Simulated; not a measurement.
## Band structure of Gd2CCl2

```
Gd C Cl
1.0
     3.76330    0.00000    0.00000
    -1.88165    3.25911    0.00000
     0.00000    0.00000    9.45930
Gd C Cl
2 1 2
Direct
  0.33333 0.66667 0.35475
  0.66667 0.33333 0.64525
  0.00000 0.00000 0.50000
  0.33333 0.66667 0.83430
  0.66667 0.33333 0.16570
```

Atom numbers follow the list: Gd1, Gd2, C3, Cl4, Cl5.

Conventional cell: a = 3.763 Å, b = 3.763 Å, c = 9.459 Å, α = 90.00°, β = 90.00°, γ = 120.00°. Gd (atom 1) is surrounded by 3 C at 2.57 Å and 3 Cl at 2.81 Å. C (atom 3) has 6 Gd at 2.57 Å as nearest neighbours. Cl (atom 4) has 3 Gd at 2.81 Å as nearest neighbours.

The cell is COD entry 8103850, as deposited and not checked against the literature; nothing was relaxed.

Where the f shell is localised, expect the real compound to differ from this run without U.

The magnetic state is the one reached from the start moments; no search over orders was made, so it needn't be the ground state.

Spin–orbit coupling is left out, though it moves levels of the heavy atoms by tenths of an eV or more.

All numbers below come from DFT, PBE, all-electron LAPW, scalar-relativistic.

Settings: a Γ-centred 11×11×4 k mesh, Fermi–Dirac smearing of 0.05 eV, basis error target 1 meV/atom, spin-polarised from start moments Gd1 7, Gd2 7 μB, ending with a cell moment of 14.00 μB.

Points in fractions of the reciprocal vectors of this cell: Γ (0, 0, 0), M (0.5, 0, 0), K (0.333, 0.333, 0), A (0, 0, 0.5), L (0.5, 0, 0.5), H (0.333, 0.333, 0.5). The path joins them by straight lines in the order Γ–M–K–Γ–A–L–H–A–L; legs that retrace an earlier one aren't tabulated. Energies are in eV from the top of the valence band.

**Question.** List the spin-up levels at M between -5 and 5 eV.

**Answer.** -4.51, -4.47, -3.88, -3.62, -3.60, -3.57, -3.44, -3.43, -3.42 (×2), -3.38 (×3), -3.37, -3.36, -3.34, -3.30, -3.09, -3.05, -2.83, -1.24, -0.30, -0.03, 0.50, 4.01.

**Question.** List the spin-up levels at A between -5 and 5 eV.

**Answer.** -4.62, -3.85, -3.62 (×2), -3.57 (×2), -3.51, -3.48, -3.42, -3.41 (×2), -3.35 (×2), -3.33, -3.33, -2.88 (×2), -2.72, -2.57 (×2), -1.09, -0.02 (×2), 2.59 (×2), 2.82, 3.90, 4.55 (×2), 4.61 (×2), 4.67.

**Question.** List the spin-up levels at H between -5 and 5 eV.

**Answer.** -4.22, -4.02, -4.02 (×2), -3.66 (×2), -3.42 (×2), -3.39 (×2), -3.38, -3.37 (×3), -3.33 (×2), -3.31, -3.30, -3.12 (×2), -1.02 (×2), -0.29, 3.07, 3.42 (×2), 4.68.

**Question.** What is the band gap?

**Answer.** 0.50 eV, indirect from Γ to M (0.5, 0, 0) (the direct gap is only 0.03 eV larger).

The run behind this (5 atoms in its input) took 2.4 min on 2 threads (processor not recorded). The program was a development build.
